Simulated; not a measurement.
Ta2C: the effect of exact exchange

Ta2C:

```
Ta C
1.0
     3.10590    0.00000    0.00000
    -1.55295    2.68979    0.00000
     0.00000    0.00000    4.94640
Ta C
2 1
Direct
  0.66667 0.33333 0.74799
  0.33333 0.66667 0.25201
  0.00000 0.00000 0.00000
```

Alike in all runs:

| Property | Result |
| --- | --- |
| Program | unnamed code |
| Task | single point |
| Functional | HSE06 form with a typed share of exact exchange |
| Potentials or basis | built-in PAW |
| Cutoff | 420 eV (not typed: the program's choice for these potentials) |
| k mesh | 5 × 5 × 3 |
| Occupations | fermi-dirac, width 0.05 eV |
| Spin | no spin polarisation |

```csv
exact exchange,pressure (GPa),largest force (eV/Å)
0.05,2.7,0.42
0.1,?,?
0.15,0.8,0.35
0.2,-0.1,0.32
0.25,-1.1,0.30
0.3,-2.0,0.27
0.4,-3.8,0.22
0.5,-5.6,0.17
```

Question: What does the run with exact exchange 0.1 give?

Answer: Pressure 1.8 GPa; largest force 0.38 eV/Å.

Worked out: A straight line through the other rows of the pressure, of slope -18.4 GPa per unit of exact exchange, gives 1.7 GPa, against the run's 1.8. A parabola through the other rows of the largest force, of slope -0.63 eV/Å per unit of exact exchange there, gives 0.39 eV/Å, against the run's 0.38.

Caveats: all runs use coarse meshes; the PAW data sets come from PBE, with cores solved anew for the run's functional, which leaves a small shift of forces and pressure; the thresholds are loose for stress.

Timing: 8 timed runs behind this (inputs of 3 atoms) took 12 to 19 s of wall time each (median 14 s), on 2 threads of Intel Xeon Platinum 8223CL (Skylake/Cascade Lake) or Intel Xeon Platinum 8259CL (Skylake/Cascade Lake). Launch command: `dft run input.yaml --threads 2 --pin off --max-ram 5632MiB --backend cpu --events-out ev --progress --plain --runs-dir out`. The hosts were shared, so the times are rough. The program was a development build.
